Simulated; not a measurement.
InAs: energy along a strain

InAs, F-43m, a = 6.048 Å (as given, not relaxed at this level: 1.9 GPa). The program: r2SCAN, PAW, 500 eV, Γ-centred 10×10×10 mesh on 2 atoms, Gaussian smearing 0.03 eV; no spin polarisation. Cell vectors (Å): 0.000 3.024 3.024; 3.024 0.000 3.024; 3.024 3.024 0.000. The cell is strained by x per cent times the pattern (1 -1 0 0 0 0) in the order xx yy zz yz xz xy (engineering shears), with fractional coordinates held. y is the free energy over the start, V0 = 27.653 Å³/atom. Symmetry makes y even in x.

```tsv
x (%)	y (meV/atom)
-2.00	2.68
-1.00	?
0.00	0.00
0.25	0.04
0.50	0.17
0.75	0.38
1.25	1.05
1.50	1.51
1.75	2.05
```

Problem. Fit y = c2 x² + c4 x⁴ to the other rows, get the stiffness along the pattern, and predict the missing energy.

Solution. Least squares on the rows shown. y = 0.6728 x² − 0.0007847 x⁴. The clamped-ion stiffness p·C·p = 2 × 6.728 eV × 160.2 / 27.653 Å³ = 78 GPa (second derivative at the start, which stands under stress). At x = -1.00 the fit asked for gives 0.67 meV/atom. The run gave 0.67 meV/atom, the same to the digits shown.

Run times: 7 of the runs behind this (r2SCAN single point; inputs of 2 atoms) took 10 to 14 s of wall time each (median 11 s), on one thread of AMD EPYC 9R45 (Zen 5) or Intel Xeon Platinum 8259CL (Skylake/Cascade Lake). The hosts were shared, so the times are rough. The program was a development build.
